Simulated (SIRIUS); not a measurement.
**CdO2 in SIRIUS: the effect of potentials**

CdO2:

```xyz
3
Lattice="3.4762 0.0000 0.0000 -1.7381 3.0105 0.0000 0.0000 0.0000 4.1481" Properties=species:S:1:pos:R:3 pbc="T T T"
Cd    0.0000    0.0000    0.0000
O     0.0000    2.0070    1.0130
O     1.7381    1.0035    3.1350
```

The cell comes from a database or a generator and needn't be the stable form of this composition.

Alike in all runs:

```yaml
Program: SIRIUS 7.10.0
Task: single point
Functional: PBE
k_mesh: 6 × 6 × 5
Occupations: fermi-dirac, width 0.05 eV
Spin: no spin polarisation
```

**Question.** One run gave: pressure -4.9 GPa; largest force 0.04 eV/Å. Which potentials did it use?
A. PseudoDojo 0.4.1 PBE standard (scalar relativistic)
B. GBRV 1.5 PBE (ultrasoft)
C. SPMS 1.0 PBE (norm-conserving)
D. SSSP 1.3.0 PBE efficiency
E. PseudoDojo 0.5 PBE stringent (scalar relativistic)

**Answer.** B.

| potentials | cutoff | pressure (GPa) | largest force (eV/Å) |
| --- | --- | --- | --- |
| PseudoDojo 0.4.1 PBE standard (scalar relativistic) | 1388 eV | -5.3 | 0.07 |
| SSSP 1.3.0 PBE efficiency | 1361 eV | -5.0 | 0.05 |
| GBRV 1.5 PBE (ultrasoft) | 557 eV | -4.9 | 0.04 |
| JTH 2.0 PBE (PAW) | 611 eV | -5.5 | 0.08 |
| SPMS 1.0 PBE (norm-conserving) | 1388 eV | -5.2 | 0.06 |
| PseudoDojo 0.5 PBE stringent (scalar relativistic) | 1646 eV | -5.4 | 0.07 |
| SG15 1.2 PBE (norm-conserving) | 1388 eV | -5.3 | 0.06 |

The runs don't all hold the same shells in valence.

Time and hardware: 7 timed runs behind this (PBE single point; inputs of 3 atoms) needed 26 s to 2.1 min of wall time each (median 91 s), on one thread of Arm Neoverse V1. The hosts were shared, so the times are rough.
